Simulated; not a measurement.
# MnFe: course of a relaxation

The calculation used an electronic-structure code, DFT PBE, scalar-relativistic, plane waves, PAW. (420 eV cutoff, 16×16×12 k-mesh, Gaussian smearing of 0.10 eV, collinear spin)

What was changed in FeNi: Ni → Mn on all its sites, cell and atoms relaxed.

Input:

```yaml
crystal:
  lattice:
    - [2.4773381231, 0.0, 0.0]
    - [0.0, 2.4773381231, 0.0]
    - [0.0, 0.0, 3.5704455241]
  atoms:
    - { symbol: Fe, position: [0.0, 0.0, 0.0], spin: 1.61 }
    - { symbol: Mn, position: [0.5, 0.5, 0.5], spin: -1.74 }
basis:
  ecutwfc: 420
kpoints:
  mp_grid: { grid: [16, 16, 12] }
hamiltonian:
  xc: pbe
scf:
  occupations: { method: gaussian, width: 0.1 }
output:
  forces: true
  stress: true
  eigenvalues: true
  populations: true
magnetization:
  spin_polarized: true
relax:
  adjacent_minimum: "off"
  f_tol: 0.01
  max_steps: 60
  cell: { stress_tol: 0.1 }
```

F is the free energy. Steps run on the plane waves of an earlier cell, but the last one, and at times one on the way, on a freshly chosen basis, so a repeated geometry can differ a little in energy.

Steps:

```
step F − F(1) (eV) largest force component (eV/Å) V (Å³/atom) P (GPa)
   1         0.0000                           0.000       10.956    -0.64
   2        -0.0001                           0.000       10.938    -0.33
   3        -0.0002                           0.000       10.918     0.01
   4        -0.0002                           0.000       10.918     0.01
```

Relaxed structure:

```cif
data_structure
_symmetry_space_group_name_H-M 'P 1'
_symmetry_Int_Tables_number 1
_cell_length_a 2.4758
_cell_length_b 2.4758
_cell_length_c 3.5625
_cell_angle_alpha 90.000
_cell_angle_beta 90.000
_cell_angle_gamma 90.000
_cell_volume 21.84
loop_
_atom_site_label
_atom_site_type_symbol
_atom_site_fract_x
_atom_site_fract_y
_atom_site_fract_z
_atom_site_occupancy
Fe1 Fe 0.00000 0.00000 0.00000 1
Mn1 Mn 0.50000 0.50000 0.50000 1
```

The structure is tetragonal, space group P4/mmm (No. 123). The conventional cell has a = 2.476 Å, b = 2.476 Å, c = 3.562 Å, α = 90.00°, β = 90.00°, γ = 90.00°. Fe (site symmetry 4/mmm) is surrounded by 4 Fe at 2.48 Å and 8 Mn at 2.50 Å. Around Mn (site symmetry 4/mmm) lie 4 Mn at 2.48 Å and 8 Fe at 2.50 Å.

The run converged. The run took of the order of 90 core-seconds.